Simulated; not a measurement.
**NbCo2 under changes of volume**

One of the cells (13.211 Å³/atom); the others are scaled copies at fixed shape and fractional positions:

```xyz
6
Lattice="0.0000 3.4094 3.4094 3.4094 0.0000 3.4094 3.4094 3.4094 0.0000" Properties=species:S:1:pos:R:3 pbc="T T T"
Nb    5.1141    5.1141    5.1141
Nb    3.4094    3.4094    3.4094
Co    2.5571    0.8524    2.5571
Co    2.5571    2.5571    0.8524
Co    0.8524    2.5571    2.5571
Co    0.8524    0.8524    0.8524
```

| Quantity | Value |
| --- | --- |
| Program | unnamed code |
| Functional | PBEsol |
| Potentials or basis | all-electron LAPW, scalar-relativistic |
| Cutoff | 332 eV (chosen from the basis error) |
| Basis error allowed | 0.001 eV/atom |
| k mesh | 7 × 7 × 7 |
| Occupations | fermi-dirac, width 0.05 eV |
| Spin | collinear spin, ferromagnetic start |
| Starting moments | [0.0, 0.0, 2.0, 2.0, 2.0, 2.0] μB |

```csv
volume (Å³/atom),energy over the lowest point (meV/atom),pressure (GPa),moment (μB per cell)
12.693,0.00,-8.9,0.34
12.952,17.71,-12.9,0.97
13.211,?,?,?
13.470,70.80,-19.6,1.62
13.729,104.95,-22.4,1.90
```

Task: What does the run at 13.211 Å³/atom give?

Result: Energy over the lowest point 41.53 meV/atom; pressure -16.5 GPa; moment 1.32 μB per cell.

Worked out: A Birch-Murnaghan fit of order 2 (a polynomial in V^(-2/3)) to the other rows has no minimum within the range. It gives 41.52 meV/atom at 13.211 Å³/atom, against the run's 41.53, and -dE/dV = -16.5 GPa, against -16.5. A parabola through the other rows of the moment, of slope 1.46 μB per Å³/atom there, gives 1.35 μB, against the run's 1.32.

Energies are extrapolated to zero smearing.

Caveats: the starting moments weren't kept (some runs).

Run times: 5 timed runs behind this (PBEsol single point; inputs of 6 atoms) took 42 to 51 s of wall time each (median 45 s), on 4 threads of Arm Neoverse V1. Launch command: `dft run input.yaml --threads 4 --pin off --max-ram 14336MiB --backend cpu --events-out ev --progress --plain --runs-dir out`. The hosts were shared, so the times are rough. The program was a development build.
